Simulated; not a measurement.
# MgF2: stress in a strained cell, part 2 of 2

Aim: deform MgF2 (zz strain of -2 %) and compute stress, forces and field gradients with LAPW, PAW and all-electron datasets made for the crystal.

DFT LDA; a database cell (COD). «Crystal datasets» are all-electron PAW datasets made for this crystal.

**5. All-electron PAW on datasets made for the crystal**

Contents of input.yaml:

```yaml
crystal:
  lattice:
    - [4.6213, 0.0, 0.0]
    - [0.0, 4.6213, 0.0]
    - [0.0, 0.0, 2.955582]
  atoms:
    - { symbol: Mg, position: [0.0, 0.0, 0.0] }
    - { symbol: Mg, position: [0.5, 0.5, 0.5] }
    - { symbol: F, position: [0.3028, 0.3028, 0.0] }
    - { symbol: F, position: [0.1972, 0.8028, 0.5] }
    - { symbol: F, position: [0.6972, 0.6972, 0.0] }
    - { symbol: F, position: [0.8028, 0.1972, 0.5] }
kpoints:
  mp_grid: { grid: [5, 5, 7] }
scf:
  occupations: { method: fermi_dirac, width: 0.02 }
hamiltonian:
  xc: lda
  pseudopotentials: { kind: all_electron, datasets: crystal }
output:
  forces: true
  stress: true
  eigenvalues: true
  efg: { contact_densities: true }
```

Run with:

```
> dft run input.yaml --threads 2 --pin off --max-ram 8192MiB --backend cpu --events-out ev --progress --plain --runs-dir out
```

The program printed:

```text
hamiltonian.pseudopotentials.datasets: crystal makes datasets for this crystal and solves the spheres of its atoms anew in each pass: cutoff 400.0 eV, the density's 2000.0 eV; for an error of 0.50 meV an atom under PBE, 3.0 meV for the cell; an energy difference from a run of another recipe may be off by several times the error for the cell, under r2SCAN by more, where some 0.1 meV an atom stays at smaller errors; F in spheres of 0.963 Å, 7 of its electrons in bands; Mg in spheres of 0.990 Å, 10 of its electrons in bands
Engine: dft
Pseudopotentials: kind: all_electron
Pseudopotential: Mg, paw, valence charge 10, recommended cutoff 400 eV (normal), Koelling and Harmon's equation, gaussian nucleus
Pseudopotential: F, paw, valence charge 7, recommended cutoff 400 eV (normal), Koelling and Harmon's equation, gaussian nucleus
Functional definition: SPW92
  exchange = slater_x
  correlation = pw_c
Crystal: 6 atoms, lattice volume = 63.121 Å³
Basis set: ecut = 400 eV, 1153 PW (Γ)
Bands: 30, of which v1, the nominal top of the filled ones, is band 24 counted from 1 (23 counted from 0)
Symmetry: 16 space group operations
Space group: P42/mnm (ITA 136), of the structure as read, at distance tolerance 4.0e-5 Å
k-points: 24 of 175
Non-local potential: Mg, projectors of the file, l = 0: 2, l = 1: 2
Non-local potential: F, projectors of the file, l = 0: 2, l = 1: 2
PAW form: soft (Blöchl's): semilocal exchange-correlation on the pseudo side does not see the compensation charge
PAW one-centre angular grid: Mg, 110 points (default); XC on its mesh's 1905 points in the sphere
PAW one-centre angular grid: F, 110 points (default); XC on its mesh's 1917 points in the sphere
Initial density: superposition of atomic densities (neutral atoms: chi_scale 0, normalization atom)
Initial wavefunctions: pseudopotential atomic-orbital guess
Functional: x = slater, c = lda
iter 1 solved again at ethr=1.46e-2 eV; its pass at ethr=1.00e-1 eV (dr2=7.02e0 eV) is discarded
SCF iter   1: F=—  HF=-21687.923724 eV  |F-HF|=—  |Δ(HF+E_count)|=         —  Δρ=1.15e-1  dr2=6.91e0  ethr=1.46e-2  ⟨swp⟩=3.4  Hψ=3706  notcnv=0
preconditioner: auto → Resta (q_TF=auto, 2.607 Å⁻¹)  ε∞=2.6  [insulator: Δε(μ)=8.637 eV  Ē_g=20.967 eV  σ=0.020 eV  W_gap=1.00  n_scr=18 (ndim 8)  ℏωp=26.4 eV  f_vac=0.000  D(μ)=0.00/eV (n_scr^D=0)  ε∞_Penn≈2.6]
iter 2 solved again at ethr=5.91e-4 eV; its pass at ethr=1.44e-2 eV (dr2=2.84e-1 eV) is discarded
SCF iter   2: F=—  HF=-21685.957806 eV  |F-HF|=—  |Δ(HF+E_count)|=    1.97e0  Δρ=3.02e-2  dr2=2.84e-1  ethr=5.91e-4  ⟨swp⟩=3.2  Hψ=3295  notcnv=0  defer=13
SCF iter   3: F=—  HF=-21685.852907 eV  |F-HF|=—  |Δ(HF+E_count)|=   1.05e-1  Δρ=1.56e-2  dr2=1.29e-1  ethr=5.91e-4  ⟨swp⟩=2.4  Hψ=1452  notcnv=0  defer=4
SCF iter   4: F=—  HF=-21685.824251 eV  |F-HF|=—  |Δ(HF+E_count)|=   2.87e-2  Δρ=3.57e-3  dr2=2.88e-3  ethr=2.69e-4  ⟨swp⟩=2.8  Hψ=1704  notcnv=0  defer=6
SCF iter   5: F=—  HF=-21685.831996 eV  |F-HF|=—  |Δ(HF+E_count)|=   7.74e-3  Δρ=6.03e-4  dr2=4.58e-5  ethr=6.00e-6  ⟨swp⟩=3.5  Hψ=2095  notcnv=0  defer=7
SCF iter   6: F=—  HF=-21685.831995 eV  |F-HF|=—  |Δ(HF+E_count)|=   5.15e-7  Δρ=1.27e-4  dr2=4.59e-6  ethr=9.53e-8  ⟨swp⟩=3.2  Hψ=1604  notcnv=0  defer=4
SCF iter   7: F=—  HF=-21685.831996 eV  |F-HF|=—  |Δ(HF+E_count)|=   9.91e-7  Δρ=2.61e-5  dr2=3.04e-7  ethr=9.57e-9  ⟨swp⟩=3.1  Hψ=1458  notcnv=0  defer=2
SCF iter   8: F=-21685.831996 eV  HF=-21685.831996 eV  |F-HF|=3.09e-9  |Δ(HF+E_count)|=   1.99e-7  Δρ=6.24e-6  dr2=4.10e-8  ethr=6.34e-10  ⟨swp⟩=3.1  Hψ=1724  notcnv=0  defer=2
SCF 1 converged in 8 iterations: F = -21685.832006 eV  dr2 = 4.10e-8
  Residual-converged pass: ⟨swp⟩=3.0  Hψ=1356  notcnv=0  max |occ|·‖R‖ = 6.6e-6 eV (tolerance 6.7e-6 eV)  dr2=4.07e-8  dr2_onsite=6.49e-9  max |Δocc| = 0.0e0
SCF converged after 8 iterations
Free energy (F): -21685.832006 eV
Harris-Foulkes:  -21685.832006 eV  (|F-HF|=3.09e-9)
Internal energy: -21685.832006 eV  (E = F + TS)
E sigma→0 (E₀):  -21685.832006 eV
Past the cutoff: the bands carry plane waves up to 1.75 times it, of which those up to 1.5 times it add -0.000593 eV an atom, each by itself; the spheres take 0.000405 eV an atom off the energy for waves past 1.75 times it
By the cutoff:   a pressure is off by up to 0.011 GPa (1.2 times the spheres' own share and the shells' term, over an atom's volume, and 0.004 GPa: a bound that held against runs at twice the plane waves)
Past the cutoffs: a stress includes 0.0058 GPa for waves and charges beyond them, in addition to the slope of what the spheres take
In the spheres:  the bands' charges fall short by 3.5e-7 e at most (sound up to 1e-3)
Fermi energy:    5.706361 eV
--- Per-component energies (eV) ---
  The terms above E_closure are by the made datasets' own strengths, without shells solved beside the bands.
--- Forces (eV/Å), atoms counted from 1 ---
  atom   1  Mg     0.00000000    -0.00000000     0.00000000
  atom   2  Mg     0.00000000     0.00000000     0.00000000
  atom   3  F     -0.03238220    -0.03238220     0.00000000
  atom   4  F      0.03238220    -0.03238220     0.00000000
  atom   5  F      0.03238220     0.03238220     0.00000000
  atom   6  F     -0.03238220     0.03238220     0.00000000
  max |Σ_I F_I| component: 6.94e-18 eV/Å
--- Stress (GPa, compression-positive) ---
       -2.048551       0.000000       0.000000
        0.000000      -2.048551       0.000000
        0.000000       0.000000       2.415588
  P = ⅓ Tr σ = -0.5605 GPa (-5.605 kbar)
--- PAW observables at the nuclei: V_zz in 10²¹ V/m², potentials from the cell's mean, atoms counted from 1 ---
  atom   1  Mg V_zz =    -0.499247   η = 0.3269   by run symmetry: allowed
            electrostatic potential = -1098.265433 V   contact ρ = 7716.939086 e/Å³
  atom   2  Mg V_zz =    -0.499247   η = 0.3269   by run symmetry: allowed
            electrostatic potential = -1098.265433 V   contact ρ = 7716.939086 e/Å³
  atom   3  F  V_zz =    -4.783671   η = 0.4623   by run symmetry: allowed
            electrostatic potential = -733.733141 V   contact ρ = 3084.063299 e/Å³
  atom   4  F  V_zz =    -4.783671   η = 0.4623   by run symmetry: allowed
            electrostatic potential = -733.733141 V   contact ρ = 3084.063299 e/Å³
  atom   5  F  V_zz =    -4.783671   η = 0.4623   by run symmetry: allowed
            electrostatic potential = -733.733141 V   contact ρ = 3084.063299 e/Å³
  atom   6  F  V_zz =    -4.783671   η = 0.4623   by run symmetry: allowed
            electrostatic potential = -733.733141 V   contact ρ = 3084.063299 e/Å³
--- Band table (eV; the first three rows and the last of 24) ---
  k-point 0: bands = ["-67.6262", "-67.6250", "-35.0774", "-35.0774", "-35.0541", "-35.0536", "-35.0536", "-35.0501", "-18.3479", "-17.4226", "-17.4226", "-17.3392", "-2.1608", "-0.5630", "-0.1130", "-0.1130", "0.2056", "0.3218", "0.9512", "0.9512", "1.4724", "1.8214", "1.8214", "2.1801", "9.2320", "14.3471", "14.3471"]
  k-point 1: bands = ["-67.6254", "-67.6243", "-35.0741", "-35.0741", "-35.0663", "-35.0628", "-35.0531", "-35.0531", "-18.2568", "-17.4068", "-17.4068", "-17.3411", "-2.0155", "-0.4085", "-0.0430", "-0.0430", "0.0773", "0.1363", "0.7376", "0.7376", "1.0468", "1.7496", "1.7496", "2.0789", "9.8634", "14.8236", "14.8236"]
  k-point 2: bands = ["-67.6236", "-67.6228", "-35.0935", "-35.0912", "-35.0664", "-35.0664", "-35.0525", "-35.0525", "-18.0200", "-17.3752", "-17.3707", "-17.3707", "-1.6321", "-0.3872", "-0.1467", "0.0209", "0.0222", "0.0222", "0.2503", "0.4250", "0.4250", "1.5491", "1.5491", "1.7678", "11.3627", "15.9262", "15.9262"]
  k-point 23: bands = ["-67.6219", "-67.6218", "-35.1150", "-35.1146", "-35.0588", "-35.0582", "-35.0538", "-35.0536", "-17.5776", "-17.5489", "-17.3904", "-17.3843", "-1.7030", "-1.6442", "-0.9619", "-0.9515", "0.2502", "0.5601", "0.6424", "0.8760", "1.4115", "1.4742", "1.5868", "1.6279", "14.5639", "15.2918", "15.3493"]
```

Wall time 4.6 s (2 threads of Arm Neoverse V2, shared host); peak memory 0.56 GiB.

This run gives: pressure -0.56 GPa; gap on the k mesh 7.05 eV (an odd mesh misses the zone boundary); largest force 0.046 eV/Å; Vzz Mg1 -0.50 (η = 0.33), F3 -4.78 (η = 0.46) (10²¹ V/m²).

**6. Side by side**

Stress (GPa, compression positive):

```csv
method,xx,yy,zz,yz,xz,xy
LAPW,-2.05,-2.05,2.42,0.00,0.00,0.00
PAW,-2.18,-2.18,2.23,0.00,0.00,0.00
crystal datasets,-2.05,-2.05,2.42,0.00,0.00,0.00
```

Forces (eV/Å):

```csv
atom,LAPW x,LAPW y,LAPW z,PAW x,PAW y,PAW z,crystal datasets x,crystal datasets y,crystal datasets z
Mg1,0.000,0.000,0.000,0.000,0.000,0.000,0.000,0.000,0.000
Mg2,0.000,0.000,0.000,0.000,0.000,0.000,0.000,0.000,0.000
F3,-0.032,-0.032,0.000,-0.030,-0.030,0.000,-0.032,-0.032,0.000
F4,0.032,-0.032,0.000,0.030,-0.030,0.000,0.032,-0.032,0.000
F5,0.032,0.032,0.000,0.030,0.030,0.000,0.032,0.032,0.000
F6,-0.032,0.032,0.000,-0.030,0.030,0.000,-0.032,0.032,0.000
```

```
          method  pressure (GPa)  gap on the k mesh (eV)  largest force (eV/Å)  Vzz Mg1 (10²¹ V/m²)  Vzz F3 (10²¹ V/m²)  SCF cycles, all passes
            LAPW           -0.56                    7.05                 0.046                    –                   –                       8
             PAW           -0.71                    7.07                 0.042                -0.47               -4.83                       6
crystal datasets           -0.56                    7.05                 0.046                -0.50               -4.78                       8
```

**7. Results**

The summary covers parts 1 to 2.

```
                                 quantity                                              value
                                 pressure  LAPW -0.56, PAW -0.71, crystal datasets -0.56 GPa
largest shear or deviatoric stress (LAPW)                                           2.98 GPa
```

The largest part of the stress beyond the pressure is 2.98 GPa in size, in the zz component; the atoms are carried along and not relaxed. No run of the undeformed cell stands beside it, so the pressure holds what the given cell had before the change. PAW: stress within 0.19 GPa of LAPW, forces within 3 meV/Å. Crystal datasets: stress within 0.01 GPa of LAPW, forces within 1 meV/Å.
